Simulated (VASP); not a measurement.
# LiAu (Pm-3m) in VASP: a series of runs

The runs below take LiAu through single point, relaxation of cell and atoms, with PBE.

Everything below comes from runs of VASP 6.6.1. Logs are shortened: lines on timing, memory, paths and dates and some standing lists are left out, and cuts for length are marked.

### 1 The crystal as given

Symmetry: Pm-3m, No. 221, cubic system. The conventional cell has a = 3.123 Å, b = 3.123 Å, c = 3.123 Å, α = 90.00°, β = 90.00°, γ = 90.00°. Li (site symmetry m-3m) is surrounded by 8 Au at 2.70 Å. Around Au (site symmetry m-3m) lie 8 Li at 2.70 Å.

The cell comes from a database or a generator and needn't be the stable form of this composition.

### 2 Single point, PBE

Input file INCAR:

```
SYSTEM = LiAu
ALGO = Normal
EDIFF = 1E-6
ENCUT = 520
GGA = PE
ISIF = 2
ISMEAR = 0
LASPH = .True.
LCHARG = .False.
LREAL = .False.
LWAVE = .False.
NBANDS = 14
NELM = 100
PREC = Accurate
SIGMA = 0.1
```

Input file KPOINTS:

```
k-points
0
Gamma
  14 14 14
  0 0 0
```

Input file POSCAR:

```
LiAu
1.0
    3.1229771317      0.0000000000      0.0000000000
    0.0000000000      3.1229771317      0.0000000000
    0.0000000000      0.0000000000      3.1229771317
Li Au
1 1
Direct
    0.0000000000      0.0000000000      0.0000000000
    0.5000000000      0.5000000000      0.5000000000
```

Potentials or basis: VASP PAW PBE potentials, release 64 (Li_sv, Au).

The run is started by

```
$ cat potpaw_PBE.64/Li_sv/POTCAR potpaw_PBE.64/Au/POTCAR > POTCAR
$ mpirun -np 1 vasp_std > vasp.out
```

OUTCAR:

```text
SYSTEM = LiAu
   EDIFF = 1E-6
   ENCUT = 520
   GGA = PE
   ISIF = 2
   ISMEAR = 0
   LASPH = .True.
   LREAL = .False.
   NELM = 100
   PREC = Accurate

 ion  position               nearest neighbor table
   1  0.000  0.000  0.000-   2 2.70   2 2.70   2 2.70   2 2.70   2 2.70   2 2.70   2 2.70   2 2.70

   2  0.500  0.500  0.500-   1 2.70   1 2.70   1 2.70   1 2.70   1 2.70   1 2.70   1 2.70   1 2.70

  LATTYP: Found a simple cubic cell.
 ALAT       =     3.1229771317

  Lattice vectors:

 A1 = (   3.1229771317,   0.0000000000,   0.0000000000)
 A2 = (   0.0000000000,   3.1229771317,   0.0000000000)
 A3 = (   0.0000000000,   0.0000000000,   3.1229771317)

Analysis of symmetry for initial positions (statically):
=====================================================================
 Subroutine PRICEL returns:
 Original cell was already a primitive cell.

 Routine SETGRP: Setting up the symmetry group for a
 simple cubic supercell.

 Subroutine GETGRP returns: Found 48 space group operations
 (whereof 48 operations were pure point group operations)
 out of a pool of 48 trial point group operations.

The static configuration has the point symmetry O_h .

Analysis of symmetry for dynamics (positions and initial velocities):
=====================================================================
 Subroutine PRICEL returns:
 Original cell was already a primitive cell.

 Routine SETGRP: Setting up the symmetry group for a
 simple cubic supercell.

 Subroutine GETGRP returns: Found 48 space group operations
 (whereof 48 operations were pure point group operations)
 out of a pool of 48 trial point group operations.

The dynamic configuration has the point symmetry O_h .

 Subroutine INISYM returns: Found 48 space group operations
 (whereof 48 operations are pure point group operations),
 and found     1 'primitive' translations

----------------------------------------------------------------------------------------

                                     Primitive cell

  volume of cell :      30.4584

  direct lattice vectors                    reciprocal lattice vectors
     3.122977132  0.000000000  0.000000000     0.320207276  0.000000000  0.000000000
     0.000000000  3.122977132  0.000000000     0.000000000  0.320207276  0.000000000
     0.000000000  0.000000000  3.122977132     0.000000000  0.000000000  0.320207276

  length of vectors
     3.122977132  3.122977132  3.122977132     0.320207276  0.320207276  0.320207276

  position of ions in fractional coordinates (direct lattice)
     0.000000000  0.000000000  0.000000000
     0.500000000  0.500000000  0.500000000

  ion indices of the primitive-cell ions
   primitive index   ion index
                 1           1
                 2           2

----------------------------------------------------------------------------------------

 KPOINTS: k-points

Automatic generation of k-mesh.
 Grid dimensions read from file:
 generate k-points for:   14   14   14

 Generating k-lattice:

  Cartesian coordinates                     Fractional coordinates (reciprocal lattice)
     0.022871948  0.000000000  0.000000000     0.071428571  0.000000000  0.000000000
     0.000000000  0.022871948  0.000000000     0.000000000  0.071428571  0.000000000
     0.000000000  0.000000000  0.022871948     0.000000000  0.000000000  0.071428571

  Length of vectors
     0.022871948  0.022871948  0.022871948

  Shift w.r.t. Gamma in fractional coordinates (k-lattice)
     0.000000000  0.000000000  0.000000000

 Subroutine IBZKPT returns following result:
 ===========================================

 Found    120 irreducible k-points:

 Following reciprocal coordinates:
            Coordinates               Weight
  0.000000  0.000000  0.000000      1.000000
  0.071429  0.000000  0.000000      6.000000
  0.142857  0.000000  0.000000      6.000000
  0.214286  0.000000  0.000000      6.000000
  0.285714  0.000000  0.000000      6.000000
  0.357143  0.000000  0.000000      6.000000
[... 16 lines left out ...]
  0.285714  0.214286  0.000000     24.000000
  0.357143  0.214286  0.000000     24.000000
 [... further k-points ...]
   k-points           NKPTS =    120   k-points in BZ     NKDIM =    120   number of bands    NBANDS=     14
   number of dos      NEDOS =    301   number of ions     NIONS =      2
   total plane-waves  NPLWV =  13824
   dimension x,y,z NGX =    24 NGY =   24 NGZ =   24
   dimension x,y,z NGXF=    48 NGYF=   48 NGZF=   48
   ions per type =               1   1
   NGX,Y,Z   is equivalent  to a cutoff of  12.78, 12.78, 12.78 a.u.
   NGXF,Y,Z  is equivalent  to a cutoff of  25.55, 25.55, 25.55 a.u.
 SYSTEM =  LiAu
   PREC   = accura    normal or accurate (medium, high low for compatibility)
   ISTART =      0    job   : 0-new  1-cont  2-samecut
   ICHARG =      2    charge: 1-file 2-atom 10-const
   ISPIN  =      1    spin polarized calculation?
   LNONCOLLINEAR =      F non collinear calculations
   LSORBIT =      F    spin-orbit coupling
   LASPH  =      T    aspherical Exc in radial PAW
   ENCUT  =  520.0 eV  38.22 Ry    6.18 a.u.   5.81  5.81  5.81*2*pi/ulx,y,z
   NELM   =    100;   NELMIN=  2; NELMDL= -5     # of ELM steps
   EDIFF  = 0.1E-05   stopping-criterion for ELM
   LREAL  =      F    real-space projection
   EDIFFG = 0.1E-04   stopping-criterion for IOM
   NSW    =      0    number of steps for IOM
   IBRION =     -1    ionic relax: 0-MD 1-quasi-New 2-CG
   NFREE  =      0    steps in history (QN), initial steepest desc. (CG)
   ISIF   =      2    stress and relaxation
   ISYM   =      2    0-nonsym 1-usesym 2-fastsym
   POTIM  = 0.5000    time-step for ionic-motion
   TEBEG  =    0.0;   TEEND  =   0.0 temperature during run
   PSTRESS=    0.0 pullay stress
   NELECT =      14.0000    total number of electrons
   NUPDOWN=      -1.0000    fix difference up-down
   EMIN   =  10.00;   EMAX   =-10.00  energy-range for DOS
   EFERMI =   0.00;   METHOD = LEGACY
   ISMEAR =     0;   SIGMA  =   0.10  broadening in eV -4-tet -1-fermi 0-gaus
   EFERMI_NEDOS =   21; number of points for ismear=-14 and -15
   IALGO  =     38    algorithm
   IMIX   =      4    mixing-type and parameters
     AMIX     =   0.40;   BMIX     =  1.00
     AMIX_MAG =   1.60;   BMIX_MAG =  1.00
  volume/ion in A,a.u.               =      15.23       102.77
  Fermi-wavevector in a.u.,A,eV,Ry     =   1.263423  2.387523 21.718125  1.596237
  Thomas-Fermi vector in A             =   2.396780
   LORBIT       =      0    0 simple, 1 ext, 2 COOP (PROOUT), +10 PAW based schemes
   GGA     = PE    functional components
   LHFCALC =     F    Hartree Fock is set to
   AEXX    =    0.0000 exact exchange contribution
   IVDW    =     0    specifies the selected vdW correction
   LEPSILON=     F    determine dielectric tensor
   LRPA    =     F    only Hartree local field effects (RPA)
 non-spin polarized calculation
 Gauss-broadening in eV      SIGMA  =   0.10
  energy-cutoff  :      520.00
  volume of cell :       30.46
 maximum number of plane-waves:       840
 NGX is ok and might be reduce to    24
   NGX = 11   NGY = 11   NGZ = 11

 number of electron      13.9999991 magnetization

 Free energy of the ion-electron system (eV)
  ---------------------------------------------------
  ext. energy  EPLUGINS =         0.00000000
  ---------------------------------------------------
  free energy    TOTEN  =        -6.22463970 eV

  energy without entropy =       -6.22153191  energy(sigma->0) =       -6.22308580

 E-fermi :   5.9247     XC(G=0): -10.7064

 val. band max:        5.9191138788   @ k =   0.5000   0.3571   0.0714
 cond. band min:       5.9352408329   @ k =   0.5000   0.5000   0.0000
 fundamental gap:      0.0161269541
 Fermi energy:         5.9246687379

 k-point     1 :       0.0000    0.0000    0.0000
  band No.  band energies     occupation
      1     -39.6829      2.00000
      2      -1.5014      2.00000
      3       0.6523      2.00000
      4       0.6523      2.00000
      5       2.8248      2.00000
      6       2.8248      2.00000
      7       2.8248      2.00000
      8      12.8419      0.00000
      9      12.8419      0.00000
     10      12.8419      0.00000
     11      19.1636      0.00000
     12      19.1636      0.00000
     13      21.3460      0.00000
     14      26.5196      0.00000

 k-point     2 :       0.0714    0.0000    0.0000
  band No.  band energies     occupation
      1     -39.6827      2.00000
      2      -1.4247      2.00000
      3       0.6647      2.00000
      4       0.7013      2.00000
      5       2.7762      2.00000
      6       2.7762      2.00000
      7       2.8288      2.00000
      8      12.3831      0.00000
      9      12.9834      0.00000
     10      12.9834      0.00000
     11      19.0609      0.00000
     12      19.5590      0.00000
     13      21.4032      0.00000
     14      26.4015      0.00000

 k-point     3 :       0.1429    0.0000    0.0000
  band No.  band energies     occupation
      1     -39.6818      2.00000
      2      -1.2121      2.00000
      3       0.6998      2.00000
      4       0.8604      2.00000
      5       2.6442      2.00000
      6       2.6442      2.00000
      7       2.8400      2.00000
      8      11.2975      0.00000
      9      13.3938      0.00000
     10      13.3938      0.00000
     11      18.7787      0.00000
     12      20.1387      0.00000
     13      21.8530      0.00000
     14      25.5654      0.00000
[... 324 lines left out ...]
 k-point    23 :       0.2857    0.2143    0.0000
  band No.  band energies     occupation
      1     -39.6770      2.00000
      2       0.0338      2.00000
      3       1.2137      2.00000
      4       1.6232      2.00000
      5       2.0961      2.00000
      6       2.3301      2.00000
      7       2.5594      2.00000
      8       8.9429      0.00000
      9      11.9563      0.00000
     10      15.8588      0.00000
     11      16.9956      0.00000
     12      21.2098      0.00000
     13      22.3843      0.00000
     14      22.8590      0.00000

 k-point    24 :       0.3571    0.2143    0.0000
  band No.  band energies     occupation
      1     -39.6758      2.00000
      2       0.2492      2.00000
      3       1.2674      2.00000
      4       1.5832      2.00000
      5       2.1830      2.00000
      6       2.5816      2.00000
      7       2.7461      2.00000
      8       7.6232      0.00000
      9      12.4340      0.00000
     10      16.1997      0.00000
     11      16.7090      0.00000
     12      20.8297      0.00000
     13      21.2414      0.00000
     14      22.2741      0.00000

 [... further k-points ...]

------------------------ aborting loop because EDIFF is reached ----------------------------------------

  FORCE on cell =-STRESS in cart. coord.  units (eV):
  Direction    XX          YY          ZZ          XY          YZ          ZX
  --------------------------------------------------------------------------------------
  -------------------------------------------------------------------------------------
  Total       -0.0301500     -0.0301500     -0.0301500      0.0000000      0.0000000     -0.0000000
  in kB       -1.5859593     -1.5859593     -1.5859593      0.0000000      0.0000000     -0.0000000
  external PRESSURE =      -1.5859593 kB  Pullay stress =       0.0000000 kB

 VOLUME and BASIS-vectors are now :
 -----------------------------------------------------------------------------
  energy-cutoff  :      520.00
  volume of cell :       30.46
      direct lattice vectors                 reciprocal lattice vectors
     3.122977132  0.000000000  0.000000000     0.320207276  0.000000000  0.000000000
     0.000000000  3.122977132  0.000000000     0.000000000  0.320207276  0.000000000
     0.000000000  0.000000000  3.122977132     0.000000000  0.000000000  0.320207276

 POSITION                                       TOTAL-FORCE (eV/Angst)
 -----------------------------------------------------------------------------------
      0.00000      0.00000      0.00000         0.000000      0.000000      0.000000
      1.56149      1.56149      1.56149         0.000000      0.000000      0.000000
 -----------------------------------------------------------------------------------
    total drift:                                0.000000     -0.000000     -0.000000

  FREE ENERGIE OF THE ION-ELECTRON SYSTEM (eV)
  ---------------------------------------------------
  free  energy   TOTEN  =        -6.2246396982 eV

  energy  without entropy=       -6.2215319107  energy(sigma->0) =       -6.22308580
```

It took 19 s on 1 thread of Intel Xeon Platinum 8488C (Sapphire Rapids), shared host; peak memory 0.17 GiB.

What came out:

```yaml
Free_energy: -6.2246 eV
Band_gap_on_the_k_mesh: none (metal or under the smearing width)
```

Levels at points of the mesh, in eV from the Fermi level:
```tsv
k point	band 3	band 4	band 5	band 6	band 7	band 8	band 9	band 10	band 11	band 12
(0.00, 0.00, 0.00)	-5.27	-5.27	-3.10	-3.10	-3.10	6.92	6.92	6.92	13.24	13.24
(0.50, 0.00, 0.00)	-5.01	-3.96	-3.96	-3.02	-1.43	-1.32	11.36	12.14	12.14	12.51
(0.50, 0.50, 0.00)	-4.98	-3.75	-3.75	-2.36	0.01	0.01	1.43	8.39	11.80	14.30
(0.50, 0.50, 0.50)	-5.28	-5.28	-2.31	-2.31	4.33	4.33	4.33	4.99	7.79	7.79
```

Caveat: the cutoff is under 1.25 times the usual one of these potentials, so pressure, stress and relaxed cells hold a basis-set (Pulay) error. The run has no spin-orbit coupling, so splittings on Au are missing.

### 3 Relaxation of cell and atoms, PBE

This run uses another cell than the first one, of 14.67 Å³/atom, 0.963 times its volume.

Input file INCAR:

```
SYSTEM = LiAu
PREC     = Accurate       ! precision mode
ENCUT    = 600            ! plane-wave cutoff, eV
EDIFF    = 1E-6           ! SCF threshold, eV
ISMEAR   = 0              ! smearing method
SIGMA    = 0.1            ! smearing width, eV
LREAL    = .False.        ! projectors in reciprocal space
LASPH    = .True.         ! aspherical terms in the spheres
NELM     = 100            ! most SCF steps
ALGO     = Normal         ! electronic algorithm
ISIF     = 3              ! what is computed and relaxed
LWAVE    = .False.        ! write WAVECAR
LCHARG   = .False.        ! write CHGCAR
GGA      = PE             ! functional
IBRION   = 2              ! ionic algorithm
NSW      = 100            ! ionic steps
EDIFFG   = -0.005         ! ionic threshold
```

Input file KPOINTS:

```
regular mesh
0
Gamma
  14 14 14
  0 0 0
```

Input file POSCAR:

```
LiAu
1.0
    3.0839482400      0.0000000000      0.0000000000
    0.0000000000      3.0839482400      0.0000000000
    0.0000000000      0.0000000000      3.0839482400
Li Au
1 1
Direct
    0.0000000000      0.0000000000      0.0000000000
    0.5000000000      0.5000000000      0.5000000000
```

Potentials or basis: VASP PAW PBE potentials, release 64 (Li_sv, Au).

The run is started by

```
$ cat potpaw_PBE.64/Li_sv/POTCAR potpaw_PBE.64/Au/POTCAR > POTCAR
$ mpirun -np 1 vasp_std > vasp.out
```

OUTCAR:

```text
SYSTEM = LiAu
   PREC = Accurate
   ENCUT = 600
   EDIFF = 1E-6
   ISMEAR = 0
   LREAL = .False.
   LASPH = .True.
   NELM = 100
   ISIF = 3
   GGA = PE
   IBRION = 2
   NSW = 100
   EDIFFG = -0.005

 ion  position               nearest neighbor table
   1  0.000  0.000  0.000-   2 2.67   2 2.67   2 2.67   2 2.67   2 2.67   2 2.67   2 2.67   2 2.67

   2  0.500  0.500  0.500-   1 2.67   1 2.67   1 2.67   1 2.67   1 2.67   1 2.67   1 2.67   1 2.67

  LATTYP: Found a simple cubic cell.
 ALAT       =     3.0839482400

  Lattice vectors:

 A1 = (   3.0839482400,   0.0000000000,   0.0000000000)
 A2 = (   0.0000000000,   3.0839482400,   0.0000000000)
 A3 = (   0.0000000000,   0.0000000000,   3.0839482400)

Analysis of symmetry for initial positions (statically):
=====================================================================
[... 269 lines left out ...]
      3       0.6602      2.00000
      4       0.6602      2.00000
      5       2.8394      2.00000
      6       2.8394      2.00000
      7       2.8394      2.00000
      8      12.8642      0.00000
      9      12.8642      0.00000
     10      12.8642      0.00000
     11      19.1947      0.00000
[... 309 lines left out ...]
 k-point    24 :       0.3571    0.2143    0.0000
  band No.  band energies     occupation
      1     -39.6535      2.00000
      2       0.2575      2.00000
      3       1.2772      2.00000
      4       1.5938      2.00000
      5       2.1956      2.00000
      6       2.5954      2.00000
      7       2.7594      2.00000
      8       7.6424      0.00000
      9      12.4602      0.00000
     10      16.2263      0.00000
     11      16.7372      0.00000

 [... further k-points ...]

------------------------ aborting loop because EDIFF is reached ----------------------------------------

  FORCE on cell =-STRESS in cart. coord.  units (eV):
  Direction    XX          YY          ZZ          XY          YZ          ZX
  --------------------------------------------------------------------------------------
  -------------------------------------------------------------------------------------
  Total        0.0000930      0.0000930      0.0000930      0.0000000     -0.0000000      0.0000000
  in kB        0.0048994      0.0048994      0.0048994      0.0000000     -0.0000000      0.0000000
  external PRESSURE =       0.0048994 kB  Pullay stress =       0.0000000 kB
[... 17 lines left out ...]
  FREE ENERGIE OF THE ION-ELECTRON SYSTEM (eV)
  ---------------------------------------------------
  free  energy   TOTEN  =        -6.2236790155 eV

  energy  without entropy=       -6.2205869753  energy(sigma->0) =       -6.22213300

 reached required accuracy - stopping structural energy minimisation
```

OSZICAR:

```text
N       E                     dE             d eps       ncg     rms          rms(c)
DAV:   1     0.633941338178E+02    0.63394E+02   -0.70963E+03  2648   0.137E+03
DAV:   2    -0.515416687651E+01   -0.68548E+02   -0.64055E+02  2919   0.239E+02
DAV:   3    -0.692143579591E+01   -0.17673E+01   -0.17549E+01  3441   0.353E+01
[... 21 lines left out ...]
DAV:   2    -0.622382199473E+01    0.95350E-02   -0.40527E-02  2805   0.185E+00    0.227E-01
DAV:   3    -0.622372582502E+01    0.96170E-04   -0.24857E-04  3062   0.163E-01    0.146E-01
DAV:   4    -0.622367657366E+01    0.49251E-04   -0.12493E-04  3379   0.697E-02    0.609E-03
DAV:   5    -0.622367841289E+01   -0.18392E-05   -0.22202E-05  3167   0.382E-02    0.672E-03
DAV:   6    -0.622367901551E+01   -0.60262E-06   -0.40643E-07  1686   0.718E-03
   3 F= -.62236790E+01 E0= -.62221330E+01  d E =-.680771E-02
```

CONTCAR:

```text
LiAu
   1.00000000000000
     3.1211466181790506   -0.0000000000000000    0.0000000000000000
     0.0000000000000000    3.1211466181790506    0.0000000000000000
    -0.0000000000000000    0.0000000000000000    3.1211466181790506
  Li              Au
     1     1
Direct
     0.0000000000000000    0.0000000000000000    0.0000000000000000
     0.5000000000000000    0.5000000000000000    0.5000000000000000

  0.00000000E+00  0.00000000E+00  0.00000000E+00
  0.00000000E+00  0.00000000E+00  0.00000000E+00
```

Run time: 64 s. Hardware: 1 thread of Intel Xeon Platinum 8488C (Sapphire Rapids), shared host; peak memory 0.2 GiB.

Results:

```
Free energy                            : -6.2237 eV
Relaxed volume                         : 15.20 Å³/atom
Relaxed cell                           : a = 3.121 Å, b = 3.121 Å, c = 3.121 Å, α = 90.00°, β = 90.00°, γ = 90.00°
Space group after relaxing (to 0.05 Å) : Pm-3m (No. 221)
Energy gained by relaxing              : 3.4 meV/atom
Ionic steps                            : 3
Pressure after relaxing                : 0.0 GPa
Band gap on the k mesh                 : none (metal or under the smearing width)
```

The path:
| step | energy change (eV) | largest force (eV/Å) | pressure (GPa) | volume (Å³) |
| --- | --- | --- | --- | --- |
| 1 | 0.0000 | 0.0000 | 2.16 | 29.33 |
| 2 | -0.0066 | 0.0000 | 0.39 | 30.18 |
| 3 | -0.0068 | 0.0000 | 0.00 | 30.40 |

Final structure:
```xyz
2
Lattice="3.1211 0.0000 0.0000 0.0000 3.1211 0.0000 0.0000 0.0000 3.1211" Properties=species:S:1:pos:R:3 pbc="T T T"
Li    0.0000    0.0000    0.0000
Au    1.5606    1.5606    1.5606
```

Caveat: the cutoff is under 1.25 times the usual one of these potentials, so pressure, stress and relaxed cells hold a basis-set (Pulay) error.
